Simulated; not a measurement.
**Settings compared: ScAs**

Input:

```yaml
crystal:
  lattice:
    - [0.0, 2.784682, 2.784682]
    - [2.784682, 0.0, 2.784682]
    - [2.784682, 2.784682, 0.0]
  atoms:
    - { symbol: Sc, position: [0.0, 0.0, 0.0] }
    - { symbol: As, position: [0.5, 0.5, 0.5] }
  symmetry: { tolerance: 0.0003 }
kpoints:
  mp_grid: { grid: [6, 6, 6], shift: [0, 0, 0] }
magnetization:
  spin_polarized: false
scf:
  occupations: { method: gaussian, width: 0.0799 }
hamiltonian:
  pseudopotentials: { kind: paw }
  xc: r2scan
basis:
  ecutwfc: 500
output:
  forces: true
  stress: true
  eigenvalues: true
```

Launch command:

```bash
dft run input.yaml --threads 1 --pin off --max-ram 2560MiB --backend cpu --events-out ev --progress --plain --runs-dir out
```

Origin of the cell: a database entry, scaled a little.

Output of this run (shortened):

```
Pseudopotentials: kind: paw
Pseudopotential: Sc, paw, valence charge 11, recommended cutoff 500 eV (meta_gga), Sc.paw
Pseudopotential: As, paw, valence charge 15, recommended cutoff 500 eV (meta_gga), As.paw
Functional definition: r2SCAN
  exchange = r2scan_x(k0 = k0, k1 = k1, a1 = a1)
  correlation = r2scan_c
Crystal: 2 atoms, lattice volume = 43.187 Å³
Basis set: ecut = 500 eV, 1067 PW (Γ), exchange–correlation on 120×120×120 points (64 copies of the dense FFT grid, shifted against one another)
Bands: 17, of which v1, the nominal top of the filled ones, is band 13 counted from 1 (12 counted from 0)
Symmetry: 48 space group operations
Space group: Fm-3m (ITA 225), of the structure as read, at distance tolerance 1.1e-3 Å
[… 7 lines left out …]
Initial density: superposition of atomic densities (neutral atoms: chi_scale 0, normalization atom), corrected by the library's trained network
Functional: x = r2scan, c = r2scan; τ floored in thin density (d = 2e-4 eV/Å³)
SCF iter   1: F=—  HF=-7008.342554 eV  Δρ=1.44e-2  dr2=1.52e-1  dr2_τ=8.57e-3
SCF iter   2: F=—  HF=-7008.362967 eV  Δρ=9.40e-3  dr2=5.88e-2  dr2_τ=5.19e-3  defer=1
SCF iter   3: F=—  HF=-7008.347817 eV  Δρ=2.04e-3  dr2=1.22e-3  dr2_τ=5.70e-5  defer=1
SCF iter   4: F=—  HF=-7008.348653 eV  Δρ=1.14e-3  dr2=9.64e-4  dr2_τ=1.84e-5  defer=1
SCF iter   5: F=—  HF=-7008.348480 eV  Δρ=6.12e-4  dr2=2.94e-4  dr2_τ=2.00e-6  defer=1
SCF iter   6: F=—  HF=-7008.348422 eV  Δρ=6.86e-5  dr2=2.89e-6  dr2_τ=4.29e-8  defer=1
SCF iter   7: F=—  HF=-7008.348422 eV  Δρ=6.97e-6  dr2=2.17e-8  dr2_τ=1.11e-9
SCF iter   8: F=-7008.348422 eV  HF=-7008.348422 eV  Δρ=1.47e-6  dr2=1.46e-9  dr2_τ=4.69e-11
SCF 1 converged in 8 iterations: F = -7008.348422 eV  dr2 = 1.46e-9
SCF converged after 8 iterations
Free energy (F): -7008.348422 eV
Harris-Foulkes:  -7008.348422 eV  (|F-HF|=7.82e-10)
Internal energy: -7008.348370 eV  (E = F + TS)
E sigma→0 (E₀):  -7008.348396 eV
Entropy (-TS):   -0.000052 eV (-0.026 meV/atom)
Fermi energy:    10.179110 eV
--- Per-component energies (eV) ---
  E_band       = -402.535143
  E_kinetic    = 364.739567
  E_local      = -2494.289971  (includes V_loc(G=0)·N_el)
  E_nonlocal   = -590.321267
  E_hartree    = 1216.245238
  E_xc         = -176.210087
  E_vxc        = -228.152153  (∫ρ·V_xc dr)
  E_paw        = -2811.148310  (= ΣΔE_a)
  E_vpaw       = 99.360682  (= ΣTr[D̂ρ^β])
  E_aug_tail   = -0.000002  (compensation charges beyond the density's cutoff)
  E_vtau       = 13.637281  (kinetic-family band-sum trace: ∫τ·v_τ [+ j·A + Jᵃ·Aᵃ] dr)
  E_ewald      = -2515.667640
  E_core_change = -1.695900  (= ΣΔE_core)
  E_smearing   = -0.000052  (= −TS)
  Σ components = -7008.348422   (vs F -7008.348422, Δ=0.00e0)
--- Forces (eV/Å), atoms counted from 1 ---
  atom   1  Sc    -0.000000     0.000000    -0.000000
  atom   2  As     0.000000    -0.000000     0.000000
  max |Σ_I F_I| component: 0.0 eV/Å
--- Stress (GPa, compression-positive) ---
       -4.197403       0.000000       0.000000
        0.000000      -4.197403       0.000000
        0.000000      -0.000000      -4.197403
  P = ⅓ Tr σ = -4.1974 GPa (-41.974 kbar)
```

The same input was run again with these changes:

1. `scf.initial_density.chi_scale` default → 0.3
2. `hamiltonian.xc` r2scan → pbesol; `scf.eigensolver.kind` default → davidson; `basis.precision` default → f64
3. `kpoints.mp_grid.grid` [6, 6, 6] → [9, 9, 9]
4. `basis.ecutwfc` 500 → "400 K"; `scf.max_iter` default → 100

| run | end | SCF iterations | P (GPa) | max force component (eV/Å) | moment (μB) | ΔE(σ→0) (meV/atom) |
| --- | --- | --- | --- | --- | --- | --- |
| base | converged | 8 | -4.20 | 0.000 | – | 0 |
| 1 | converged | 8 | -4.20 | 0.000 | – | 0.00 |
| 2 | converged | 6 | -6.65 | 0.000 | – | – |
| 3 | converged | 8 | -4.22 | 0.000 | – | 0.32 |
| 4 | input refused | 0 | – | – | – | – |

Energies are compared only where functional, datasets, charge and starting cell are the same.

Caveats of the base run: the k mesh is coarse if the cell is a metal.

The base run took 3.9 s of wall time on 1 CPU thread(s) of a shared host, from the program's own first density.
